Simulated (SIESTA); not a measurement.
NbW:

```
W Nb
1.0
     1.61743   -2.27363    0.00000
     1.61743    2.27363    0.00000
     0.00000    0.00000    4.59849
W Nb
1 1
Direct
  0.50000 0.50000 0.50000
  0.00000 0.00000 0.00000
```

The cell comes from a database or a generator and needn't be the stable form of this composition.

- Program: SIESTA 5.4.2
- Task: single point
- Functional: PBEsol
- Potentials or basis: PseudoDojo 0.4 standard (PBEsol files)
- Basis: DZP (energy shift 0.003 Ry; two zetas on semicore shells)
- Grid cutoff: 800 Ry
- Energy shift: 0.003 Ry
- k mesh: 10 × 10 × 6
- Occupations: fermi-dirac, width 0.05 eV
- Spin: no spin polarisation

On this cell: pressure -4.1 GPa; largest force under 0.003 eV/Å; band gap on the k mesh none (metal or under the smearing width).

The same run follows on a disturbed copy (atoms moved at random, drawn with an rms of 0.05 Å):

```
W Nb
1.0
     1.61743   -2.27363    0.00000
     1.61743    2.27363    0.00000
     0.00000    0.00000    4.59849
W Nb
1 1
Cartesian
  1.6121 0.0307 2.3159
  0.0194 0.0388 0.0143
```

Problem. What does the disturbed cell give?

Solution. The energy (extrapolated to zero smearing) moves by +1.3 meV/atom; pressure -4.1 GPa; largest force 0.200 eV/Å; band gap on the k mesh none (metal or under the smearing width).

Forces in eV/Å, atoms in the order of the input:
```
W    0.191  0.051 -0.030
Nb  -0.191 -0.052  0.030
```

Stress tensor (GPa, compression positive):
```
-4.38 -0.01  0.00
-0.01 -3.75  0.00
 0.00  0.00 -4.04
```

Caveats: short orbitals over semicore shells can move pressures by several GPa; the basis of atomic orbitals isn't converged, which shifts pressures, moduli and gaps.

Cost: of two timed runs behind this (PBEsol single point; inputs of 2 atoms), the shorter took 1.7 min of wall time and the longer 1.8 min, on one thread of Arm Neoverse V1. Launch command: `siesta < NbW.fdf > NbW.out 2>&1`. The hosts were shared with other jobs.
